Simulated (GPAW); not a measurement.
BaPbO3: relaxation of cell and atoms with PBEsol

The system is BaPbO3.

```xyz
5
Lattice="4.3622 0.0000 0.0000 0.0000 4.3622 0.0000 0.0000 0.0000 4.3622" Properties=species:S:1:pos:R:3 pbc="T T T"
Pb    0.0000    0.0000    0.0000
Ba    2.1811    2.1811    2.1811
O     2.1811    0.0000    0.0000
O     0.0000    0.0000    2.1811
O     0.0000    2.1811    0.0000
```

The cell comes from a database or a generator and needn't be the stable form of this composition.

```json
{
  "Program": "GPAW 26.7.0",
  "Task": "relaxation of cell and atoms",
  "Functional": "PBEsol",
  "Potentials or basis": "PAW data sets generated in the run's folder for this functional",
  "Cutoff": "800 eV",
  "Basis": "pw",
  "k mesh": "6 × 6 × 6",
  "Occupations": "fermi-dirac, width 0.05 eV",
  "Spin": "no spin polarisation",
  "Maxiter": "150",
  "Optimizer": "BFGS",
  "Fmax": "0.02 eV/Å",
  "Max steps": "60",
  "Convergence": "density=1e-05 forces=0.0001"
}
```

- Relaxed volume: 15.65 Å³/atom
- Relaxed cell: a = 4.277 Å, b = 4.277 Å, c = 4.277 Å, α = 90.00°, β = 90.00°, γ = 90.00°
- Space group after relaxing (to 0.05 Å): Pm-3m (No. 221)
- Energy gained by relaxing: 18.8 meV/atom
- Ionic steps: 4
- Pressure after relaxing: -0.1 GPa
- Band gap on the k mesh: none (metal or under the smearing width)

The path:
| step | energy change (eV) | largest force (eV/Å) | pressure (GPa) | volume (Å³) |
| --- | --- | --- | --- | --- |
| 1 | 0.0000 | 0.0000 | -5.88 | 83.01 |
| 2 | -0.0152 | 0.0000 | -5.44 | 82.58 |
| 3 | -0.0927 | 0.0000 | 0.76 | 77.71 |
| 4 | -0.0941 | 0.0000 | -0.08 | 78.26 |

Final structure:
```xyz
5
Lattice="4.2773 0.0000 0.0000 0.0000 4.2773 0.0000 0.0000 0.0000 4.2773" Properties=species:S:1:pos:R:3 pbc="T T T"
Pb    0.0000    0.0000    0.0000
Ba    2.1387    2.1387    2.1387
O     2.1387    0.0000    0.0000
O     0.0000    0.0000    2.1387
O     0.0000    2.1387    0.0000
```

Levels at points of the mesh, in eV from the Fermi level:
```csv
k point,band 17,band 18,band 19,band 20,band 21,band 22,band 23,band 24,band 25,band 26
"(0.00, 0.00, 0.00)",-1.11,-1.11,-1.11,-0.76,-0.76,-0.76,4.49,4.49,6.23,6.82
"(0.50, 0.00, 0.00)",-1.72,-1.26,-1.26,-0.98,-0.98,3.27,6.11,6.21,7.04,7.88
"(0.50, 0.50, 0.00)",-1.50,-1.32,-1.32,-0.26,-0.14,5.08,6.79,6.99,7.73,7.73
"(0.50, 0.50, 0.50)",-0.19,-0.19,-0.19,-0.13,-0.13,4.61,4.61,4.61,6.73,8.79
```

It took 5.6 min on 1 thread of Arm Neoverse N1 (shared host), peak memory 0.32 GiB.

Caveat: the real-space grid changes only in steps as the cell moves. Spin-orbit coupling is left out, which matters for the levels of Ba, Pb.
